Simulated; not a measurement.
**⁴³Ca NMR of the central transition in Ca2MgN2**

Cell: a Materials Project structure (computed, not necessarily an observed phase), atoms as given.

Space group P2_1/c (No. 14); a = 6.3679, b = 8.2399, c = 6.2349 Å, β = 98.28°.

| site | Wyckoff | site symmetry | x | y | z |
| --- | --- | --- | --- | --- | --- |
| Ca1 | 4e | 1 | 0.0757 | 0.1340 | 0.6907 |
| Ca5 | 4e | 1 | 0.6652 | 0.3656 | 0.5541 |
| Mg | 4e | 1 | 0.3746 | 0.3889 | 0.8815 |
| N13 | 4e | 1 | 0.2717 | 0.9072 | 0.5556 |
| N17 | 4e | 1 | 0.2838 | 0.3413 | 0.5446 |

One atom of each set is listed.

Method: Kohn–Sham DFT, r2SCAN, plane waves and PAW, scalar-relativistic, 500 eV cutoff, Γ-centred 5×4×5 k-points, Fermi–Dirac smearing 0.02 eV.

⁴³Ca has I = 7/2 and Q = -40.80 mb (Pyykkö 2018); at 9.4 T its Larmor frequency is ν₀ = 27.0 MHz. Only the quadrupole interaction is simulated: positions count from each site's isotropic chemical shift, and shift anisotropy, dipolar and J coupling are left out.

(1) Give C_Q, η, the quadrupolar product P_Q = |C_Q|(1 + η²/3)^½, the second-order isotropic shift and the breadth of the pattern (static powder) for each Ca site.

Results:

(1) 

```
site         first shell  C_Q (MHz)     η  P_Q (MHz)  δ_QIS (ppm)  breadth (kHz)
 Ca1  4 N at 2.41–2.53 Å       4.89  0.20       4.93        -85.1           13.9
 Ca5  4 N at 2.40–2.52 Å       4.77  0.42       4.91        -84.5           15.5
```

δ_QIS = −(ν_Q²/30ν₀²)[I(I+1) − 3/4](1 + η²/3) × 10⁶ ppm with ν_Q = 3|C_Q|/[2I(2I−1)]; it falls as 1/B₀² in ppm, and the breadth as 1/B₀ in kHz.

Time and hardware: the run behind this (20 atoms in its input) took 3.4 min on one thread of Arm Neoverse V2. The command was `dft run input.yaml --threads 1 --pin off --max-ram 2560MiB --backend cpu --events-out ev --progress --plain --runs-dir out`. The host was shared with other jobs. The program was a development build.
